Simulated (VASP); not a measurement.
## Mg3Fe in VASP: the effect of starting spin order

Crystal: Mg3Fe.

```
Fe Mg
1.0
     2.93339    0.00000    0.00000
     0.00000    4.66957    0.00000
     0.00000    0.00000   10.29764
Fe Mg
2 6
Direct
  0.00000 0.00000 0.07941
  0.00000 0.00000 0.57941
  0.00000 0.50000 0.42892
  0.00000 0.50000 0.92892
  0.50000 0.50000 0.16009
  0.50000 0.50000 0.66009
  0.50000 0.00000 0.33159
  0.50000 0.00000 0.83159
```

The cell comes from a database or a generator and needn't be the stable form of this composition.

Alike in all runs:

- Program: VASP 6.6.1
- Task: single point
- Functional: r2SCAN
- Potentials or basis: VASP PAW PBE potentials, release 64 (Fe, Mg)
- Cutoff: 520 eV
- k mesh: 7 × 5 × 2
- Occupations: fermi-dirac, width 0.05 eV

One run gave: energy over the lowest run 331.0 meV/atom; pressure -1.8 GPa; largest force 0.10 eV/Å; final net moment 0.00 μB; final largest site moment 0.00 μB. Which starting spin order did it use?
A. ferrimagnetic
B. ferromagnetic
C. random collinear
D. non-magnetic
E. antiferromagnetic

D.

```csv
starting spin order,energy over the lowest run (meV/atom),pressure (GPa),largest force (eV/Å),final net moment (μB),final largest site moment (μB)
non-magnetic,331.0,-1.8,0.10,0.00,0.00
ferromagnetic,0.0,3.6,0.29,5.21,2.82
antiferromagnetic,6.9,3.7,0.27,0.00,2.82
ferrimagnetic,6.9,3.8,0.27,0.00,2.82
random collinear,0.0,3.6,0.29,-5.21,2.82
```

Caveats: the PAW data sets were made with another functional, which shifts forces and pressure a little.

Cost: 5 timed runs behind this (r2SCAN single point; inputs of 8 atoms) took 4.1 to 9.6 min of wall time each (median 8.2 min), on one MPI rank of AMD EPYC 9R45 (Zen 5). Launch command: `mpirun -np 1 vasp_std > vasp.out`. The hosts were shared with other jobs, which can slow a run.
